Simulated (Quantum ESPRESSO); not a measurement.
# TiPd (P4/mmm) in Quantum ESPRESSO: reference runs

How does TiPd come out in PBEsol? The cell is run as given and disturbed, then over a range of volumes.

Program: Quantum ESPRESSO 7.5. These are calculated values, not measurements. Logs are shortened: lines on timing, memory, paths and dates and some standing lists are left out, and cuts for length are marked.

**1. Starting point**

Symmetry: P4/mmm, No. 123, tetragonal system. Conventional cell: a = 2.815 Å, b = 2.815 Å, c = 3.866 Å, α = 90.00°, β = 90.00°, γ = 90.00°. Pd (site symmetry 4/mmm) is surrounded by 8 Ti at 2.77 Å and 4 Pd at 2.81 Å. Around Ti (site symmetry 4/mmm) lie 8 Pd at 2.77 Å and 4 Ti at 2.81 Å.

The cell comes from a database or a generator and needn't be the stable form of this composition.

**2. Single point, PBEsol**

pw.in reads:

```
&CONTROL
  calculation = 'scf'
  prefix = 'pwscf'
  outdir = './tmp'
  pseudo_dir = './pseudo'
  tprnfor = .true.
  tstress = .true.
  disk_io = 'low'
/
&SYSTEM
  ibrav = 0
  celldm(1) = 8
  nat = 2
  ntyp = 2
  ecutwfc = 45
  ecutrho = 360
  nbnd = 21
  occupations = 'smearing'
  smearing = 'fd'
  degauss = 0.00367493
/
&ELECTRONS
  conv_thr = 4d-10
  electron_maxstep = 120
  mixing_beta = 0.5
/
ATOMIC_SPECIES
Pd   106.4200 pd_pbesol_v1.4.uspp.F.UPF
Ti    47.8670 ti_pbesol_v1.4.uspp.F.UPF
CELL_PARAMETERS alat
  0.6648786507635   0.0000000000000   0.0000000000000
  0.0000000000000   0.6648786507635   0.0000000000000
  0.0000000000000   0.0000000000000   0.9131544594965
ATOMIC_POSITIONS crystal
Pd     0.5000000000    0.5000000000    0.5000000000
Ti     0.0000000000    0.0000000000    0.0000000000
K_POINTS automatic
9 9 7 0 0 0
```

pp_density.in reads:

```
&INPUTPP
  prefix = 'pwscf'
  outdir = './tmp'
  filplot = 'density.dat'
  plot_num = 0
/
&PLOT
  nfile = 1
  filepp(1) = 'density.dat'
  iflag = 3
  output_format = 6
  fileout = 'density.cube'
/
```

pp_potential.in reads:

```
&INPUTPP
  prefix = 'pwscf'
  outdir = './tmp'
  filplot = 'potential.dat'
  plot_num = 11
/
&PLOT
  nfile = 1
  filepp(1) = 'potential.dat'
  iflag = 3
  output_format = 6
  fileout = 'potential.cube'
/
```

Potentials or basis: GBRV 1.5 PBEsol.

Started as:

```
OMP_NUM_THREADS=1 mpirun -n 2 pw.x -nk 2 -in pw.in > pw.out
OMP_NUM_THREADS=1 mpirun -n 1 pp.x -in pp_density.in > pp_density.out
OMP_NUM_THREADS=1 mpirun -n 1 pp.x -in pp_potential.in > pp_potential.out
```

pw.out:

```text
This program is part of the open-source Quantum ESPRESSO suite
     for quantum simulation of materials; please cite
         "P. Giannozzi et al., J. Phys.:Condens. Matter 21 395502 (2009);
         "P. Giannozzi et al., J. Phys.:Condens. Matter 29 465901 (2017);
         "P. Giannozzi et al., J. Chem. Phys. 152 154105 (2020);
     in publications or presentations arising from this work. More details at

     Message from routine setup:
     using ibrav=0 with symmetry is DISCOURAGED, use correct ibrav instead

     K-points division:     npool     =       2
     Subspace diagonalization in iterative solution of the eigenvalue problem:
     a serial algorithm will be used

     G-vector sticks info
     --------------------
     sticks:   dense  smooth     PW     G-vecs:    dense   smooth      PW
     Sum         805     405    129                23761     8411    1497

     Using Slab Decomposition

     bravais-lattice index     =            0
     lattice parameter (alat)  =       8.0000  a.u.
     unit-cell volume          =     206.6803 (a.u.)^3
     number of atoms/cell      =            2
     number of atomic types    =            2
     number of electrons       =        28.00
     number of Kohn-Sham states=           21
     kinetic-energy cutoff     =      45.0000  Ry
     charge density cutoff     =     360.0000  Ry
     scf convergence threshold =      4.0E-10
     mixing beta               =       0.5000
     number of iterations used =            8  plain     mixing
     Exchange-correlation= SLA  PW   PSX  PSC
                           (   1   4  10   8   0   0   0)

     celldm(1)=   8.000000  celldm(2)=   0.000000  celldm(3)=   0.000000
     celldm(4)=   0.000000  celldm(5)=   0.000000  celldm(6)=   0.000000

     crystal axes: (cart. coord. in units of alat)
               a(1) = (   0.664879   0.000000   0.000000 )
               a(2) = (   0.000000   0.664879   0.000000 )
               a(3) = (   0.000000   0.000000   0.913154 )

     reciprocal axes: (cart. coord. in units 2 pi/alat)
               b(1) = (  1.504034  0.000000  0.000000 )
               b(2) = (  0.000000  1.504034  0.000000 )
               b(3) = (  0.000000  0.000000  1.095105 )

     PseudoPot. # 1 for Pd read from file:
     pd_pbesol_v1.4.uspp.F.UPF
     Pseudo is Ultrasoft + core correction, Zval = 16.0
     Generated by new atomic code, or converted to UPF format
     Using radial grid of  887 points,  6 beta functions with:
                l(1) =   0
                l(2) =   0
                l(3) =   1
                l(4) =   1
                l(5) =   2
                l(6) =   2
     Q(r) pseudized with  8 coefficients,  rinner =    1.130   1.130   1.130
                                                       1.130   1.130

     PseudoPot. # 2 for Ti read from file:
     ti_pbesol_v1.4.uspp.F.UPF
     Pseudo is Ultrasoft + core correction, Zval = 12.0
     Generated by new atomic code, or converted to UPF format
     Using radial grid of  851 points,  6 beta functions with:
                l(1) =   0
                l(2) =   0
                l(3) =   1
                l(4) =   1
                l(5) =   2
                l(6) =   2
     Q(r) pseudized with  6 coefficients,  rinner =    1.000   1.000   1.000
                                                       1.000   1.000

     atomic species   valence    mass     pseudopotential
     Pd               16.00   106.42000     Pd( 1.00)
     Ti               12.00    47.86700     Ti( 1.00)

     16 Sym. Ops., with inversion, found

   Cartesian axes

     site n.     atom                  positions (alat units)
         1        Pd     tau(   1) = (   0.3324393   0.3324393   0.4565772  )
         2        Ti     tau(   2) = (   0.0000000   0.0000000   0.0000000  )

     number of k points=    60  Fermi-Dirac smearing, width (Ry)=  0.0037
                       cart. coord. in units 2pi/alat
        k(    1) = (   0.0000000   0.0000000   0.0000000), wk =   0.0035273
        k(    2) = (   0.0000000   0.0000000   0.1564436), wk =   0.0070547
        k(    3) = (   0.0000000   0.0000000   0.3128871), wk =   0.0070547
        k(    4) = (   0.0000000   0.0000000   0.4693307), wk =   0.0070547
        k(    5) = (   0.0000000   0.1671149   0.0000000), wk =   0.0141093
        k(    6) = (   0.0000000   0.1671149   0.1564436), wk =   0.0282187
[... 52 lines left out ...]
        k(   59) = (   0.6684595   0.6684595   0.3128871), wk =   0.0282187
        k(   60) = (   0.6684595   0.6684595   0.4693307), wk =   0.0282187

     Dense  grid:    23761 G-vectors     FFT dimensions: (  36,  36,  45)

     Smooth grid:     8411 G-vectors     FFT dimensions: (  24,  24,  32)

     Check: negative core charge=   -0.000008

     Initial potential from superposition of free atoms

     starting charge      26.5000, renormalised to      28.0000

     negative rho (up, down):  7.660E-02 0.000E+00
     Starting wfcs are   22 randomized atomic wfcs

     Self-consistent Calculation

     iteration #  1     ecut=    45.00 Ry     beta= 0.50
     Davidson diagonalization with overlap
     ethr =  1.00E-02,  avg # of iterations =  3.5

     negative rho (up, down):  7.128E-02 0.000E+00

     total energy              =    -299.25935675 Ry
     estimated scf accuracy    <      30.51254884 Ry

     iteration #  2     ecut=    45.00 Ry     beta= 0.50
     Davidson diagonalization with overlap
     ethr =  1.00E-02,  avg # of iterations =  3.4

     negative rho (up, down):  7.516E-02 0.000E+00

     total energy              =    -318.48300673 Ry
     estimated scf accuracy    <      35.29864531 Ry
[... 136 lines left out ...]
     iteration # 18     ecut=    45.00 Ry     beta= 0.50
     Davidson diagonalization with overlap
     ethr =  4.02E-08,  avg # of iterations =  1.8

     negative rho (up, down):  7.661E-02 0.000E+00

     total energy              =    -317.86959553 Ry
     estimated scf accuracy    <       0.00000013 Ry

     iteration # 19     ecut=    45.00 Ry     beta= 0.50
     Davidson diagonalization with overlap
     ethr =  4.73E-10,  avg # of iterations =  1.6

     negative rho (up, down):  7.661E-02 0.000E+00

     End of self-consistent calculation

          k = 0.0000 0.0000 0.0000 (  1059 PWs)   bands (ev):

   -39.7507 -33.8063 -33.6358 -33.6358 -16.1602 -15.8117 -15.8117   9.7209
    11.7135  11.8898  14.1555  14.1555  15.2259  16.5811  17.6929  19.7912
    19.7912  20.0674  20.1521  28.1685  29.0848

          k = 0.0000 0.0000 0.1564 (  1051 PWs)   bands (ev):

   -39.7512 -33.8055 -33.6357 -33.6357 -16.1669 -15.8121 -15.8121   9.9641
    11.8241  11.9417  14.2023  14.2023  15.2381  16.4700  17.3617  19.4827
    19.5846  19.5846  20.0434  29.2542  29.6035

          k = 0.0000 0.0000 0.3129 (  1052 PWs)   bands (ev):

   -39.7522 -33.8039 -33.6355 -33.6355 -16.1820 -15.8129 -15.8129  10.6176
    12.0661  12.1334  14.3152  14.3152  15.2658  16.2124  16.2158  18.5780
    19.1469  19.1469  19.9893  30.9759  30.9759
[... 331 lines left out ...]
          k = 0.6685 0.6685 0.3129 (  1041 PWs)   bands (ev):

   -39.6338 -33.7850 -33.7847 -33.7748 -16.2235 -16.2222 -16.0738  11.8704
    12.5927  12.6033  13.2094  15.7451  16.4442  16.6221  17.1620  19.2998
    20.5953  22.2937  23.2414  25.9998  26.9645

          k = 0.6685 0.6685 0.4693 (  1050 PWs)   bands (ev):

   -39.6334 -33.7848 -33.7845 -33.7760 -16.2250 -16.2241 -16.0806  12.0897
    12.7966  12.8422  14.1780  15.3841  15.5266  15.9689  16.6865  19.1183
    20.6393  23.7520  24.9584  25.0183  26.4049

     the Fermi energy is    17.0574 ev

!    total energy              =    -317.86959554 Ry
     estimated scf accuracy    <          3.4E-10 Ry
     smearing contrib. (-TS)   =      -0.00135333 Ry
     internal energy E=F+TS    =    -317.86824222 Ry

     The total energy is F=E-TS. E is the sum of the following terms:
     one-electron contribution =     -85.56920087 Ry
     hartree contribution      =      60.46459401 Ry
     xc contribution           =     -49.01888820 Ry
     ewald contribution        =    -243.74474716 Ry

     convergence has been achieved in  19 iterations

     negative rho (up, down):  7.661E-02 0.000E+00

     Forces acting on atoms (cartesian axes, Ry/au):

     atom    1 type  1   force =     0.00000000    0.00000000    0.00000000
     atom    2 type  2   force =     0.00000000    0.00000000    0.00000000

     Total force =     0.000000     Total SCF correction =     0.000000

     Computing stress (Cartesian axis) and pressure

     negative rho (up, down):  7.661E-02 0.000E+00
          total   stress  (Ry/bohr**3)                   (kbar)     P=      -40.13
  -0.00024821   0.00000000   0.00000000          -36.51        0.00        0.00
   0.00000000  -0.00024821   0.00000000            0.00      -36.51        0.00
   0.00000000   0.00000000  -0.00032200            0.00        0.00      -47.37

=------------------------------------------------------------------------------=
   JOB DONE.
=------------------------------------------------------------------------------=
```

pp_potential.out:

```text
This program is part of the open-source Quantum ESPRESSO suite
     for quantum simulation of materials; please cite
[... 5 lines left out ...]

     IMPORTANT: XC functional enforced from input :
     Exchange-correlation= PBESOL
                           (   1   4  10   8   0   0   0)
     Any further DFT definition will be discarded
     Please, verify this is what you really want

     G-vector sticks info
     --------------------
     sticks:   dense  smooth     PW     G-vecs:    dense   smooth      PW
     Sum         805     405    129                23761     8411    1497

     Using Slab Decomposition

     Check: negative core charge=   -0.000008

     negative rho (up, down):  7.661E-02 0.000E+00

     Calling punch_plot, plot_num =  11
     Writing data to file  potential.dat
     Reading data from file  potential.dat

     Writing data to be plotted to file potential.cube
     Plot Type: 3D                     Output format: Gaussian cube

=------------------------------------------------------------------------------=
   JOB DONE.
=------------------------------------------------------------------------------=
```

Wall time 43 s (2 MPI ranks of Intel Xeon at 2.50GHz (Skylake/Cascade Lake), shared host); peak memory 0.22 GiB.

What came out:

```yaml
Free_energy: -4324.8362 eV
Pressure: -4.0 GPa
Band_gap_on_the_k_mesh: none (metal or under the smearing width)
```

Levels at points of the mesh, in eV from the Fermi level:
```tsv
k point	band 12	band 13	band 14	band 15	band 16	band 17
(0.00, 0.00, 0.00)	-2.90	-1.83	-0.48	0.64	2.73	2.73
```

[end of part 1 of 2]
